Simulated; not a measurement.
CuCl:

```
Cu Cl
1.0
     3.91000    0.00000    0.00000
    -1.95500    3.38616    0.00000
     0.00000    0.00000    6.42000
Cu Cl
2 2
Direct
  0.66667 0.33333 0.50000
  0.33333 0.66667 0.00000
  0.66667 0.33333 0.88500
  0.33333 0.66667 0.38500
```

Base run:

| Item | Value |
| --- | --- |
| Program | unnamed code |
| Functional | PBEsol |
| Potentials or basis | all-electron LAPW, scalar-relativistic |
| Cutoff | 256 eV (chosen from the basis error) |
| Basis error allowed | 0.002 eV/atom |
| k mesh | 8 × 8 × 4 |
| Occupations | fermi-dirac, width 0.05 eV |
| Spin | no spin polarisation |
| Hubbard terms | Cu d U = 6 eV |

Its results: band gap on the k mesh 1.94 eV, direct; pressure -4.2 GPa; largest force 0.092 eV/Å.

**Question.** After a change of settings the same cell gave: band gap on the k mesh 2.32 eV, direct; pressure -3.8 GPa; largest force 0.106 eV/Å. Which change was it?
A. hubbard terms from Cu d U = 6 eV to Cu d U = 8 eV
B. hubbard terms from Cu d U = 6 eV to none
C. hubbard terms from Cu d U = 6 eV to Cu d U = 2 eV

**Answer.** A.

Caveats: U is the effective U less J, on atomic orbitals that reach past the spheres; the density of states is complete only up to the lowest level of the last band computed.

Timing: 5 timed runs behind this (inputs of 4 atoms) took 12 to 14 s of wall time each (median 12 s), on 2 threads of Intel Xeon 6975P-C (Granite Rapids). Launch command: `dft run input.yaml --threads 2 --pin off --max-ram 8192MiB --backend cpu --events-out ev --progress --plain --runs-dir out`. The hosts were shared with other jobs. The program was a development build.
